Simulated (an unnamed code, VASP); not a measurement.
This is a calculation of TiH2 for the unnamed code.

File input.yaml:

```yaml
crystal:
  lattice:
    - [-1.5965, 1.5965, 2.1335]
    - [1.5965, -1.5965, 2.1335]
    - [1.5965, 1.5965, -2.1335]
  atoms:
    - { symbol: Ti, position: [0.0, 0.0, 0.0] }
    - { symbol: H, position: [0.25, 0.75, 0.5] }
    - { symbol: H, position: [0.75, 0.25, 0.5] }
hamiltonian:
  xc: pbe
  pseudopotentials: { kind: paw }
kpoints:
  mp_grid: { grid: [12, 12, 12] }
scf:
  occupations: { method: gaussian, width: 0.02 }
output:
  forces: true
  stress: true
  eigenvalues: true
```

Potentials or basis: unnamed-code PAW.

Launch:

```console
$ dft run input.yaml --threads 1 --pin off --max-ram 3584MiB --backend cpu --events-out ev --progress --plain --runs-dir out
```

Task: Set up the same calculation for VASP 6.6.1. Potentials there: VASP PAW PBE potentials, release 64 (Ti_sv, H).

Result: As run (the cutoff follows the program's own potentials):

run.py

```python
from ase import Atoms
from ase.calculators.vasp import Vasp
from ase.dft.bandgap import bandgap

atoms = Atoms(
    ['Ti', 'H', 'H'],
    cell=[[-1.5965, 1.5965, 2.1335], [1.5965, -1.5965, 2.1335], [1.5965, 1.5965, -2.1335]],
    scaled_positions=[[0.0, 0.0, 0.0], [0.25, 0.75, 0.5], [0.75, 0.25, 0.5]],
    pbc=True,
)
calc = Vasp(
    directory='calc',
    xc='pbe',
    pp='PBE',
    setups='recommended',
    prec='Accurate',
    encut=520,
    ediff=1e-07,
    ismear=0,
    sigma=0.02,
    lreal=False,
    lasph=True,
    nelm=100,
    algo='Fast',
    isif=2,
    lwave=False,
    lcharg=False,
    kpts=[12, 12, 12],
    gamma=True,
    nbands=14,
)
atoms.calc = calc

print('energy (eV):', atoms.get_potential_energy())
print('free energy (eV):', atoms.get_potential_energy(force_consistent=True))
print('forces (eV/A):')
print(atoms.get_forces())
print('stress (eV/A^3, Voigt):', atoms.get_stress())
print('Fermi level (eV):', calc.get_fermi_level())
gap, top, bottom = bandgap(calc)
print('band gap (eV):', gap, 'from (spin, k, band)', top, 'to', bottom)
```

Potentials or basis: VASP PAW PBE potentials, release 64 (Ti_sv, H).

Launch:

```console
$ python run.py
```

Both were run:

|  | VASP | unnamed code | unnamed code less VASP |
| --- | --- | --- | --- |
| gap on the k mesh at the Fermi level (eV) | none | none | - |
| pressure (GPa) | -1.1 | -1.1 | +0.03 |
| largest component of the traceless stress (GPa) | 0.35 | 0.35 | -0.006 |

A gap of «none» marks a metal or a gap that the smearing closes.

Time and hardware:

- unnamed code: 2.5 s of wall time on 1 thread of an Intel Xeon at 2.3 GHz, started by `dft run input.yaml --threads 1 --pin off --max-ram 3584MiB --backend cpu --events-out ev --progress --plain --runs-dir out`.

Each time is that of a single run on a host shared with other jobs, which can slow it. A time includes anything else that the run computed. The unnamed code was a development build. These times show the scale of the cost.
